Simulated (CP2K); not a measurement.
Crystal: YSi2.

```
Y Si
1.0
     3.85000    0.00000    0.00000
    -1.92500    3.33420    0.00000
     0.00000    0.00000    4.14000
Y Si
1 2
Direct
  0.00000 0.00000 0.00000
  0.66667 0.33333 0.50000
  0.33333 0.66667 0.50000
```

Base run:

```yaml
Program: CP2K 2026.2
Functional: PBEsol
Potentials_or_basis: POTENTIAL_UZH Y GTH-PBE-q11, Si GTH-PBE-q4; TZVP-MOLOPT-PBE-GTH basis
Density_cutoff: 9184 eV
k_mesh: 8 × 8 × 7
Occupations: fermi-dirac, width 0.05 eV
Spin: no spin polarisation
```

Its results: band gap on the k mesh none (metal or under the smearing width); pressure 8.4 GPa.

Problem. The run is repeated on the same cell with these changes: functional from PBEsol to optB88-vdW. What comes out?

Solution. Band gap on the k mesh none (metal or under the smearing width); pressure 10.4 GPa.

Caveats: the potentials were made for another functional, which shifts forces and pressure; the basis of atomic orbitals isn't converged, which shifts pressures, moduli and gaps.

Wall time of the runs with 3 atoms in the input: PBEsol band structure, 82 s; optB88-vdW single point, 1.8 min. They ran on one thread of Arm Neoverse V2. The times give a sense of scale, and aren't a controlled comparison. The hosts were shared with other jobs.
